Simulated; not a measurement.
**EuZn2As2 (P-3m1): other levels of theory at one geometry**

An exercise on one series of results from a longer session: the logs are not shown, and one member is left open.

Computed with an electronic-structure code (DFT at several levels, plane waves, PAW, unless a step's input says otherwise).

1 further run of the same task is left out (it didn't finish). Runs told in other sessions of the task aren't counted.

**Starting point**

The structure is trigonal, space group P-3m1 (No. 164). Conventional cell: a = 4.247 Å, b = 4.247 Å, c = 7.197 Å, α = 90.00°, β = 90.00°, γ = 120.00°. Around As (site symmetry 3m) lie 4 Zn at 2.56 to 2.62 Å and 3 Eu at 3.12 Å. Eu (site symmetry -3m) has 6 As at 3.12 Å in its first shell of neighbours. Around Zn (site symmetry 3m) lie 4 As at 2.56 to 2.62 Å.

Structure file:

```xyz
5
Lattice="4.2474 0.0000 0.0000 -2.1237 3.6784 0.0000 0.0000 0.0000 7.1972" Properties=species:S:1:pos:R:3 pbc="T T T"
As    2.1237    1.2261    5.2722
As    0.0000    2.4523    1.9249
Eu    0.0000    0.0000    0.0000
Zn    2.1237    1.2261    2.6531
Zn    0.0000    2.4523    4.5441
```

An earlier run at PBE+U (U_eff = 6 eV on Eu 4f) left this cell at 22.489 Å³/atom and 0.00 GPa (8×8×4 mesh), metallic, spin moments in the atoms' spheres Eu 6.90 μB.

Levels to run: PBE+U with U = 1 eV on Eu 4f; PBE+U with U = 7 eV on Eu 4f; PBE+U+SOC with U = 6 eV on Eu 4f, moments along [001]; HSE06; PBE+U+SOC with U = 6 eV on Eu 4f, moments along [111]. Hardware: 4 threads of Arm Neoverse V2, shared host.

Set-up of the first run:

The input, input.yaml:

```yaml
crystal:
  lattice:
    - [4.2474415711, 0.0, 0.0]
    - [-2.1237207855, 3.6783923017, 0.0]
    - [0.0, 0.0, 7.197158618]
  atoms:
    - { symbol: As, position: [0.6666666667, 0.3333333333, 0.7325430779] }
    - { symbol: As, position: [0.3333333333, 0.6666666667, 0.2674569221] }
    - { symbol: Eu, position: [0.0, 0.0, 0.0], spin: 7.59 }
    - { symbol: Zn, position: [0.6666666667, 0.3333333333, 0.3686272227] }
    - { symbol: Zn, position: [0.3333333333, 0.6666666667, 0.6313727773] }
basis:
  ecutwfc: 420
  ecutrho_ratio: 4
kpoints:
  mp_grid: { grid: [8, 8, 4] }
hamiltonian:
  xc: pbe
  hubbard: { sites: [{ species: Eu, l: f, u_eff: 1.0 }] }
scf:
  occupations: { method: gaussian, width: 0.05 }
  lower_state_search: "off"
output:
  forces: true
  stress: true
  eigenvalues: true
  populations: true
  hubbard: { sites: [{ species: Eu, l: f }] }
  dos: { projected: true, de: 0.02 }
magnetization:
  spin_polarized: true
checkpoint:
  read: start.run
  write: ck
  compress: false
  write_wavefunctions: false
  write_every: 100000
```

start.run holds the state of a PBE+U run on this cell.

On the command line:

```bash
> dft run input.yaml --threads 4 --pin off --max-ram 7168MiB --backend cpu --events-out ev --progress --plain --runs-dir out
```

Steps of the session up to this table: PBE+U with U = 1 eV on Eu 4f; PBE+U with U = 7 eV on Eu 4f; Seeding on a coarse mesh: PBE+U+SOC with U = 6 eV on Eu 4f, moments along [001]; PBE+U+SOC with U = 6 eV on Eu 4f, moments along [001]; HSE06; Seeding on a coarse mesh: PBE+U+SOC with U = 6 eV on Eu 4f, moments along [111]; PBE+U+SOC with U = 6 eV on Eu 4f, moments along [111].

One table of the session follows, with a row left open; its other results are not shown here.

```
                                                level  pressure (GPa)  largest spin moment (μB)
                         PBE+U with U = 6 eV on Eu 4f             0.0                      6.90
                         PBE+U with U = 1 eV on Eu 4f               ?                         ?
                         PBE+U with U = 7 eV on Eu 4f             0.1                      6.90
PBE+U+SOC with U = 6 eV on Eu 4f, moments along [001]            -0.1                      6.85
PBE+U+SOC with U = 6 eV on Eu 4f, moments along [111]            -0.1                      6.85
                                                HSE06            -0.7                      6.92
```

**Question.** Estimate the row for PBE+U with U = 1 eV on Eu 4f.

**Answer.** pressure (GPa): -0.6; largest spin moment (μB): 6.83. In the column «pressure (GPa)» it lies between HSE06 (-0.7) and PBE+U+SOC with U = 6 eV on Eu 4f, moments along [001] (-0.1).

Limits of these values: Runs that start from the base's state can stay on it, so another U may have a lower state that wasn't reached. Warnings in the runs' records: filled band counts differ across k points, stress scf threshold loose, stability check not made, stress exchange threshold loose.

Run times: 8 timed runs behind this (inputs of 5 atoms) took 8.5 s to 3.3 min of wall time each (median 54 s), on 4 threads of Arm Neoverse V2. Among them: PBE+U single point (2 runs), 8.5 to 11 s each; PBE+U single point with spin-orbit coupling (4 runs), 31 s to 3.3 min each; HSE06 single point, 2.8 min. Each time covers all that its run computed. The machines were shared, and the program was a development build.
